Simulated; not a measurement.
Runs of the program on MnAu. Symmetry: Pm-3m, No. 221, cubic system. Conventional cell: a = 3.208 Å, b = 3.208 Å, c = 3.208 Å, α = 90.00°, β = 90.00°, γ = 90.00°. Au (site symmetry m-3m) is surrounded by 8 Mn at 2.78 Å. Mn (site symmetry m-3m) has 8 Au at 2.78 Å as nearest neighbours. The cell comes from a database or a generator and needn't be the stable form of this composition.

```csv
task,level,cell,cutoff (eV),points for each segment of the path,gap on the mesh (eV),pressure (GPa),moment (μB),relaxed volume (Å³/atom)
band structure,LDA,as given,420,14,none,-11.7,(b),-
relaxation of cell and atoms,PBEsol,relaxed,420,-,none,0.0,(c),15.63
relaxation of cell and atoms,r2SCAN,relaxed,500,-,none,0.0,4.30,(a)
relaxation of cell and atoms,RPBE,relaxed,420,-,none,0.0,4.21,17.27
```

Alike in all rows: potentials or basis built-in PAW; spin collinear, ferromagnetic start; k mesh 8 × 8 × 8; smearing fermi-dirac 0.05 eV.

Problem. Estimate the missing entries.

Solution. (a) 16.58; (b) 3.96; (c) 3.92.

Caveats: the PAW data sets come from PBE, with cores solved anew for the run's functional, which leaves a small shift of forces and pressure; the plane-wave basis is chosen anew once the cell has moved, so the energies of steps on either side of that aren't comparable (some runs); spin-orbit coupling is left out, which moves the levels of the heavy elements (some runs); the magnetic or orbital state may not be the lowest (some runs).

A k mesh can miss the band edges, and the runs leave out spin-orbit coupling on Au.

A gap of «none» marks a metal or a gap under the smearing width.

Runs at the PBE level aren't shown here.

Wall-clock times with 2 atoms in the input: LDA band structure, 4.9 s; RPBE cell relaxation, 10 s; PBEsol cell relaxation, 12 s; r2SCAN cell relaxation, 16 s. They ran on 2 threads of Intel Xeon at 2.7 GHz. Launch command: `dft run input.yaml --threads 2 --pin off --max-ram 5632MiB --backend cpu --events-out ev --progress --plain --runs-dir out`. Each time covers all that its run computed. The hosts were shared, and the program was a development build.
